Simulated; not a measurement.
The system is VO2.

```
CELL_PARAMETERS angstrom
2.51207 -1.53360 0.00000
2.51207 1.53360 0.00000
-1.55291 0.00000 4.80323
ATOMIC_POSITIONS crystal
V 0.00000 0.00000 0.00000
O 0.26167 0.26167 0.79892
O 0.73833 0.73833 0.20108
```

The cell comes from a database or a generator and needn't be the stable form of this composition.

Program: an electronic-structure code. Alike in all runs: spin collinear, ferromagnetic start; cell as given; k mesh 10 × 10 × 6; cutoff (eV) 411; smearing fermi-dirac 0.05 eV; basis error allowed 0.002 eV/atom.

Problem. Order these runs on this cell by their pressure, lowest first.
A. level PBEsol+U; potentials or basis all-electron LAPW, scalar-relativistic; U V d U = 8 eV
B. level PBEsol+U; potentials or basis all-electron LAPW, scalar-relativistic; U V d U = 2 eV
C. level PBEsol; potentials or basis all-electron LAPW, inner shells corrected to Dirac's equation
D. level PBEsol+U; potentials or basis all-electron LAPW, scalar-relativistic; U V d U = 4 eV
E. level PBEsol+U; potentials or basis all-electron LAPW, scalar-relativistic; U V d U = 6 eV

Solution. C (-13.1 GPa), B (-10.6 GPa), D (-8.7 GPa), E (-6.7 GPa), A (-4.3 GPa).

Caveats: the magnetic state may not be the lowest (some runs); U is the effective U less J, on atomic orbitals that reach past the spheres (some runs); the density of states is complete only up to the lowest level of the last band computed (some runs).

Run times: 5 timed runs behind this (inputs of 3 atoms) took 36 s to 4.3 min of wall time each (median 3.5 min), on 4 threads of Intel Xeon Platinum 8375C (Ice Lake) or Intel Xeon Platinum 8488C (Sapphire Rapids). Among them: PBEsol band structure, 36 s. The hosts were shared with other jobs. The program was a development build.
